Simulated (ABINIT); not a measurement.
The system is TiSe2.

```
Se Ti
1.0
     3.53600    0.00000    0.00000
    -1.76800    3.06227    0.00000
     0.00000    0.00000    6.00400
Se Ti
2 1
Direct
  0.66667 0.33333 0.74480
  0.33333 0.66667 0.25520
  0.00000 0.00000 0.00000
```

* Program: ABINIT 10.8.3 (patched build)
* Task: relaxation of cell and atoms
* Functional: LDA
* Potentials or basis: PseudoDojo NC SR LDA v0.4.1 standard
* Cutoff: 1170 eV
* k mesh: 7 × 7 × 4
* Occupations: fermi-dirac, width 0.05 eV
* Spin: no spin polarisation

At the start: pressure -4.8 GPa; volume 21.67 Å³/atom.

Task: Where does the relaxation end?

Result: Over 10 steps the energy falls by 25.3 meV/atom and the volume is 19.76 Å³/atom (-8.8 %); space group P-3m1 (No. 164, to 0.05 Å).

Step by step:
```csv
step,energy change (eV),largest force (eV/Å),pressure (GPa),volume (Å³)
1,0.0000,0.2718,-4.83,65.01
2,-0.0266,0.1044,-3.57,64.06
3,-0.0555,0.3303,0.04,61.58
4,-0.0576,0.2925,-0.09,61.55
5,-0.0678,0.0434,-0.27,60.61
6,-0.0683,0.0462,-0.18,60.48
7,-0.0737,0.0584,0.66,59.12
8,-0.0752,0.0353,0.48,59.05
9,-0.0759,0.0009,0.00,59.30
10,-0.0759,0.0000,0.00,59.29
```

Final structure:
```cif
data_structure
_symmetry_space_group_name_H-M 'P 1'
_symmetry_Int_Tables_number 1
_cell_length_a 3.4411
_cell_length_b 3.4411
_cell_length_c 5.7821
_cell_angle_alpha 90.000
_cell_angle_beta 90.000
_cell_angle_gamma 120.000
_cell_volume 59.29
loop_
_atom_site_label
_atom_site_type_symbol
_atom_site_fract_x
_atom_site_fract_y
_atom_site_fract_z
_atom_site_occupancy
Se1 Se 0.66667 0.33333 0.73470 1
Se2 Se 0.33333 0.66667 0.26530 1
Ti1 Ti 0.00000 0.00000 0.00000 1
```

Time and hardware: the LDA cell relaxation behind this (3 atoms in its input) took 8.7 min of wall time on 4 MPI ranks of Arm Neoverse V2. Launch command: `mpirun --bind-to none -np 4 abinit run.abi > log 2>&1`. The host was shared with other jobs, which can slow a run.
